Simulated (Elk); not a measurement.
# Band table of Zr$_{2}$Au, speed of light × 1.3

```yaml
crystal:
  lattice:
    - [-1.63600, 1.63600, 5.75000]
    - [1.63600, -1.63600, 5.75000]
    - [1.63600, 1.63600, -5.75000]
  atoms:
    - { symbol: Zr, position: [0.34000, 0.34000, 0.00000] }
    - { symbol: Zr, position: [0.66000, 0.66000, 0.00000] }
    - { symbol: Au, position: [0.00000, 0.00000, 0.00000] }
```

The cell is entry 1510330 of the Crystallography Open Database, unrelaxed.

Level of theory: DFT with PBEsol, scalar-relativistic, in Elk 11.2.3 (with local patches); a Γ-centred 13×13×13 k mesh, Fermi–Dirac smearing of 0.054 eV, R·Kmax = 7.5, lmax = 8, sphere radii Zr 2.55, Au 2.75 bohr, no spin polarisation. all-electron APW+lo with Dirac cores.

This run: speed of light scaled by 1.3.

The speed of light is scaled for the sake of the experiment; factors under 1 make relativity stronger than in nature.

Spin–orbit coupling is left out of the bands (the Dirac cores keep it), which matters for the heavy atoms. Elk's basis wasn't converged run by run.

Path points, in fractions of the reciprocal vectors: Γ (0.000, 0.000, 0.000), X (0.000, 0.000, 0.500), P (0.250, 0.250, 0.250), N (0.000, 0.500, 0.000), M (0.500, 0.500, -0.500), S (0.270, 0.730, -0.270), S0 (-0.270, 0.270, 0.270). The distance column jumps between branches of the path. Levels in eV from the Fermi level; bands 19 to 36, counted from the lowest band of the run. The gap is zero.

```
# k(1/Å) point b19 b20 b21 b22 b23 b24 b25 b26 b27 b28 b29 b30 b31 b32 b33 b34 b35 b36
0.000 Γ -7.26 -6.47 -5.99 -5.14 -5.14 -4.77 -3.22 -2.03 -0.33 0.52 1.61 1.61 2.50 2.52 2.52 2.97 3.09 4.18
0.194 - -7.08 -6.39 -5.92 -5.21 -5.20 -4.85 -3.00 -1.88 -0.50 0.55 1.22 1.54 1.75 2.54 2.61 3.34 3.89 4.28
0.388 - -6.55 -6.16 -5.72 -5.36 -5.34 -5.05 -2.43 -1.49 -0.88 0.60 0.80 1.40 1.41 2.05 2.60 3.17 5.12 5.22
0.582 - -5.91 -5.80 -5.55 -5.52 -5.52 -5.18 -1.77 -1.15 -1.07 0.55 0.74 1.14 1.47 1.60 2.73 2.81 6.18 6.42
0.776 - -5.95 -5.75 -5.70 -5.37 -5.32 -4.57 -1.54 -1.12 -0.82 0.26 0.54 1.24 1.76 1.97 2.68 3.26 6.35 6.99
0.970 - -6.21 -5.88 -5.85 -5.40 -4.76 -3.68 -1.91 -1.11 -0.76 -0.27 0.42 2.01 2.26 2.90 3.13 3.92 5.73 7.62
1.164 - -6.40 -5.95 -5.93 -5.48 -4.25 -2.88 -2.37 -1.56 -0.83 -0.77 1.04 2.14 3.31 3.69 4.11 4.65 5.40 7.33
1.358 X -6.46 -5.99 -5.94 -5.52 -4.01 -2.56 -2.29 -2.08 -1.09 -0.78 1.47 2.16 3.83 3.87 5.01 5.04 5.25 6.27
1.494 - -6.45 -5.98 -5.95 -5.54 -4.01 -2.55 -2.19 -2.08 -1.51 -0.25 1.14 2.31 3.49 4.21 5.01 5.05 5.53 5.84
1.631 P -6.44 -5.97 -5.97 -5.55 -4.01 -2.54 -2.09 -1.93 -1.93 0.46 0.46 2.59 3.03 5.00 5.00 5.01 5.05 5.74
1.791 - -6.40 -5.97 -5.92 -5.52 -4.20 -2.49 -2.40 -1.81 -1.62 0.15 0.47 2.52 3.12 4.15 4.40 5.29 5.53 5.88
1.951 - -6.25 -5.97 -5.80 -5.43 -4.71 -2.61 -2.34 -1.47 -1.37 -0.53 0.45 2.08 2.77 3.69 3.74 5.33 5.61 6.38
2.111 - -6.04 -6.00 -5.63 -5.43 -5.22 -2.66 -2.22 -1.21 -1.20 -0.92 0.39 1.37 1.97 3.05 3.73 5.37 5.38 6.23
2.271 - -6.06 -5.90 -5.78 -5.44 -5.18 -2.64 -2.54 -1.25 -1.11 -0.34 0.32 0.75 1.43 2.33 3.69 5.06 5.23 5.47
2.431 - -6.28 -6.09 -5.56 -5.29 -5.11 -2.99 -2.61 -1.10 -1.05 0.24 0.43 0.43 1.06 1.70 3.63 4.50 4.79 5.46
2.591 N -6.40 -6.12 -5.47 -5.22 -5.09 -3.18 -2.60 -1.12 -0.97 0.37 0.55 0.68 0.76 1.38 3.59 4.17 4.69 5.45
2.758 - -6.40 -6.07 -5.43 -5.21 -5.14 -3.88 -2.21 -1.47 -0.53 0.30 0.46 0.76 0.95 1.32 3.68 4.21 4.54 5.39
2.924 - -6.42 -5.92 -5.30 -5.30 -5.19 -4.86 -2.10 -1.53 -0.59 0.39 0.57 0.99 1.13 1.22 3.84 4.19 4.29 5.50
3.090 - -6.52 -5.80 -5.63 -5.52 -5.17 -5.14 -2.38 -1.31 -1.02 0.55 0.91 1.07 1.21 1.34 3.89 3.90 4.31 5.44
3.257 - -6.79 -6.24 -5.78 -5.42 -5.15 -4.96 -2.76 -1.61 -0.82 0.68 0.95 1.32 1.38 1.76 3.58 3.78 4.22 4.54
3.423 - -7.13 -6.42 -5.94 -5.22 -5.15 -4.83 -3.08 -1.92 -0.47 0.55 1.32 1.52 1.91 2.21 3.15 3.40 3.47 4.19
3.589 Γ -7.26 -6.47 -5.99 -5.14 -5.14 -4.77 -3.22 -2.03 -0.33 0.52 1.61 1.61 2.50 2.52 2.52 2.97 3.09 4.18
3.726 - -7.19 -6.47 -6.00 -5.14 -5.14 -4.77 -3.36 -1.98 -0.45 0.45 1.39 1.39 2.56 2.86 2.86 3.05 3.28 4.22
3.863 - -7.01 -6.49 -5.99 -5.14 -5.14 -4.77 -3.76 -1.83 -0.64 0.26 1.07 1.07 2.75 2.97 3.49 3.49 3.96 4.32
3.999 - -6.83 -6.50 -5.89 -5.14 -5.14 -4.77 -4.25 -1.65 -0.75 0.05 0.86 0.86 2.91 2.94 4.12 4.12 4.40 4.61
4.136 M -6.76 -6.51 -5.79 -5.14 -5.14 -4.77 -4.52 -1.57 -0.78 -0.05 0.79 0.79 2.88 3.02 4.41 4.41 4.43 4.87
4.312 - -6.67 -6.42 -5.71 -5.36 -5.15 -4.84 -4.18 -1.51 -0.76 0.08 0.77 0.91 2.72 2.73 3.63 3.99 4.40 6.14
4.489 - -6.56 -6.07 -5.66 -5.51 -5.17 -5.01 -3.49 -1.36 -0.66 0.37 0.70 1.19 1.88 2.42 3.23 3.42 4.32 6.15
4.665 - -6.49 -5.92 -5.56 -5.22 -5.20 -5.10 -2.63 -1.20 -0.51 0.35 0.43 1.36 1.39 2.04 2.80 3.52 4.20 5.23
4.842 - -6.43 -6.09 -5.38 -5.26 -5.22 -4.32 -1.83 -1.11 -0.75 0.00 0.23 1.11 1.24 1.67 3.05 3.99 4.09 5.06
5.018 S -6.40 -6.14 -5.46 -5.23 -5.12 -3.45 -2.00 -1.49 -0.69 -0.03 0.50 0.83 0.94 1.36 3.58 4.02 4.65 5.30
5.586 S0 -6.40 -6.14 -5.46 -5.23 -5.12 -3.45 -2.00 -1.49 -0.69 -0.03 0.50 0.83 0.94 1.36 3.58 4.02 4.65 5.30
5.759 - -6.38 -6.09 -5.45 -5.22 -5.11 -3.46 -2.51 -1.58 -0.28 -0.10 0.72 0.76 0.90 1.17 4.02 4.05 5.14 5.22
5.932 - -6.40 -5.94 -5.34 -5.24 -5.19 -4.60 -2.00 -1.79 -0.53 0.25 0.63 0.83 1.10 1.24 4.07 4.32 4.83 5.28
6.105 - -6.49 -5.71 -5.61 -5.45 -5.17 -5.17 -2.14 -1.47 -1.05 0.55 0.79 1.14 1.17 1.20 4.13 4.26 4.51 4.88
6.278 - -6.75 -6.19 -5.74 -5.46 -5.15 -4.99 -2.62 -1.56 -0.92 0.79 0.81 1.34 1.35 1.60 3.92 4.02 4.15 4.16
6.451 - -7.12 -6.41 -5.93 -5.24 -5.15 -4.83 -3.04 -1.91 -0.48 0.57 1.28 1.53 1.86 2.14 3.29 3.39 3.44 4.18
6.624 Γ -7.26 -6.47 -5.99 -5.14 -5.14 -4.77 -3.22 -2.03 -0.33 0.52 1.61 1.61 2.50 2.52 2.52 2.97 3.09 4.18
```

The Elk run behind this (3 atoms in its input) took 5 min of wall time on one thread of Arm Neoverse N1. The command was `OMP_NUM_THREADS=1 elk`. The host was shared with other jobs, which can slow a run.
